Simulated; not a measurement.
**Defect calculation, host ZnS**

The calculation used DFT PBE, scalar-relativistic, plane waves, PAW. Settings: 420 eV cutoff, 2×2×2 k-mesh, Gaussian smearing of 0.01 eV, collinear spin.

Host crystal, relaxed:

```cif
data_structure
_symmetry_space_group_name_H-M 'P 1'
_symmetry_Int_Tables_number 1
_cell_length_a 9.7067
_cell_length_b 9.7067
_cell_length_c 9.7067
_cell_angle_alpha 22.854
_cell_angle_beta 22.854
_cell_angle_gamma 22.854
_cell_volume 121.06
loop_
_atom_site_label
_atom_site_type_symbol
_atom_site_fract_x
_atom_site_fract_y
_atom_site_fract_z
_atom_site_occupancy
Zn1 Zn 0.99997 0.99997 0.99997 1
Zn2 Zn 0.22225 0.22225 0.22225 1
Zn3 Zn 0.44453 0.44453 0.44453 1
S1 S 0.08330 0.08330 0.08330 1
S2 S 0.52785 0.52785 0.52785 1
S3 S 0.30543 0.30543 0.30543 1
```

Supercell of 42 atoms, rows in host cell vectors: 2 -3 1; 3 -1 -2; 2 -1 0. Atoms relax at the host's cell, keeping the symmetry that the supercell leaves at the site. The cell is small, so energies carry finite-size errors of tenths of an eV. The host's Kohn–Sham gap is 2.06 eV. Atoms are taken from and returned to the elements' standard states.

The defect is an interstitial at (0.700, 0.700, 0.725) of the host cell.

```json
{"charge": "0", "E_f at the valence band top (eV)": "2.79", "moment (μB)": "0.75", "largest move (Å)": "0.40", "atoms near the site": "3 S at 2.41 Å, 3 Zn at 2.69 Å, 3 Zn at 2.77 Å"}
```

Fractional moments come from partly filled bands of the small cell.

Problem. Which element is it? Judge by the nearest distance in charge 0 and covalent radii.
A. H
B. Cu
C. Be
D. Sc
E. Ba

Solution. B. The nearest neighbour is S at 2.41 Å, and the summed covalent radii with S are 3.20 Å for Ba, 2.01 Å for Be, 2.37 Å for Cu, 1.36 Å for H, 2.75 Å for Sc, so Cu fits best. Bonds can miss such sums by a tenth of an ångström or more.

Run times: 5 of the runs behind this took 5.4 s to 11 min of wall time each (median 11 s), on 1 to 10 threads of various Arm Neoverse and Intel Xeon processors (where recorded). Of these: PBE single point (42 atoms), 11 s on 4 threads; PBE relaxation (43 atoms), 11 min on 4 threads. Launch command of the longest: `dft run input.yaml --threads 4 --pin off --max-ram 6144MiB --backend cpu --events-out ev --progress --plain --runs-dir out`. Each time covers all that its run computed. Some machines were shared, so the times are rough. The program was a development build.
